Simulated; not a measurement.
Write the native input for the program that does the following.

| Quantity | Value |
| --- | --- |
| Task | single point |
| Functional | HSE06 form with a typed share of exact exchange |
| Potentials or basis | built-in PAW |
| Cutoff | 420 eV (not typed: the program's choice for these potentials) |
| k mesh | 5 × 5 × 3 |
| Occupations | fermi-dirac, width 0.05 eV |
| Spin | no spin polarisation |
| Screening (1/Å) | 0.2 |
| Share of exact exchange | 0.15 |

The system is TiS2.

```
Ti S
1.0
     3.41200    0.00000    0.00000
    -1.70600    2.95488    0.00000
     0.00000    0.00000    5.69500
Ti S
1 2
Cartesian
  0.0000 0.0000 0.0000
  1.7060 0.9850 4.2713
  0.0000 1.9699 1.4238
```

The input as run:

input.yaml

```yaml
crystal:
  lattice:
    - [3.412, 0.0, 0.0]
    - [-1.706, 2.9548786777, 0.0]
    - [0.0, 0.0, 5.695]
  atoms:
    - { symbol: Ti, position: [0.0, 0.0, 0.0] }
    - { symbol: S, position: [0.6666666667, 0.3333333333, 0.75] }
    - { symbol: S, position: [0.3333333333, 0.6666666667, 0.25] }
hamiltonian:
  xc: { exchange: pbe, correlation: pbe, exx: { coeff: 0.15, omega: 0.2 } }
  pseudopotentials: { kind: paw }
kpoints:
  mp_grid: { grid: [5, 5, 3] }
scf:
  occupations: { method: fermi_dirac, width: 0.05 }
output:
  forces: true
  stress: true
  eigenvalues: true
  write_density: true
  write_potential: true
  elf: true
  volumetric_format: npy
```

Potentials or basis: built-in PAW.

Command:

```bash
$ dft run input.yaml --threads 2 --pin off --max-ram 5632MiB --backend cpu --events-out ev --progress --plain --runs-dir out
```

Results of the run:

* Pressure: -0.3 GPa
* Largest force: 0.398 eV/Å
* Band gap on the k mesh: 0.33 eV, indirect (least direct gap 0.80 eV)

Caveat: the k mesh is coarse (spacing up to 0.43 Å⁻¹), so the values aren't converged, least of all with exact exchange; odd divisions of the mesh miss points on the zone boundary, where band edges often lie, so the gap on the mesh can be too wide; the PAW data sets come from PBE, with cores solved anew for the run's functional, which leaves a small shift of forces and pressure; the thresholds are loose for stress.

It took 23 s on 2 threads of Intel(R) Xeon(R) Platinum 8259CL CPU @ 2.50GHz (Skylake/Cascade Lake), on a shared host, peak memory 0.95 GiB.
